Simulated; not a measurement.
An input and the part of its output that reports the observables at the nuclei.

The start is a COD entry.

```yaml
crystal:
  lattice:
    - [7.793, 0.0, 0.0]
    - [0.0, 4.43, 0.0]
    - [0.0, 0.0, 9.207]
  atoms:
    - { symbol: Sn, position: [0.231, 0.25, 0.926] }
    - { symbol: Sn, position: [0.769, 0.75, 0.074] }
    - { symbol: Sn, position: [0.731, 0.25, 0.574] }
    - { symbol: Sn, position: [0.269, 0.75, 0.426] }
    - { symbol: Cl, position: [0.022, 0.25, 0.155] }
    - { symbol: Cl, position: [0.978, 0.75, 0.845] }
    - { symbol: Cl, position: [0.522, 0.25, 0.345] }
    - { symbol: Cl, position: [0.478, 0.75, 0.655] }
    - { symbol: Cl, position: [0.644, 0.25, 0.925] }
    - { symbol: Cl, position: [0.356, 0.75, 0.075] }
    - { symbol: Cl, position: [0.144, 0.25, 0.575] }
    - { symbol: Cl, position: [0.856, 0.75, 0.425] }
kpoints:
  mp_grid: { grid: [4, 6, 3] }
scf:
  occupations: { method: fermi_dirac, width: 0.01 }
hamiltonian:
  xc: r2scan
  pseudopotentials: { kind: paw }
output:
  forces: true
  stress: true
  populations: true
  efg:
    quadrupole_moments_barn: { Sn: -0.132, Cl: -0.08112 }
    contact_densities: true
relax:
  f_tol: 0.02
  max_steps: 60
```

The quadrupole moment typed for Sn is that of the 23.9 keV Mössbauer state of ¹¹⁹Sn; the ground state has I = 1/2 and no quadrupole moment.

```sh
dft run input.yaml --threads 1 --pin off --max-ram 3072MiB --backend cpu --events-out ev --progress --plain --runs-dir out
```

The run relaxes the ions first, and the block belongs to the relaxed positions.

Of the output, the block on the nuclei alone is shown; the set-up, the SCF iterations, energies, forces and stress are cut. One atom of each set with nearly equal values is shown.

```
--- PAW observables at the nuclei: V_zz in 10²¹ V/m², potentials from the cell's mean, atoms counted from 1 ---
  atom   1  Sn V_zz =    -9.326486   η = 0.6489   by run symmetry: allowed   C_q = +29.7678 MHz
            electrostatic potential = -8167.769906 V   contact ρ = 1235737.992233 e/Å³
  atom   5  Cl V_zz =    +6.769002   η = 0.0199   by run symmetry: allowed   C_q = -13.2772 MHz
            electrostatic potential = -1774.971145 V   contact ρ = 24062.422654 e/Å³
  atom   9  Cl V_zz =    -7.046601   η = 0.7099   by run symmetry: allowed   C_q = +13.8217 MHz
            electrostatic potential = -1775.077589 V   contact ρ = 24062.577091 e/Å³
```

The relaxation (5 steps) took 5.3 min of wall time (5.2 min of CPU time) and 1.6 GiB at its peak, on 1 thread of Arm Neoverse V2 (aarch64; 28 cores open to the job, memory cap 3.0 GiB, no GPU), a shared host with a load of 0.6 a core.

Without spin–orbit coupling (the program notes it for Sn) the gradients can shift by some per cent, and by up to a factor of two, as the program warns. With these PAW files V_zz is typically within 2 to 3 % of all-electron values, but misses above 10 % occur on Sn.
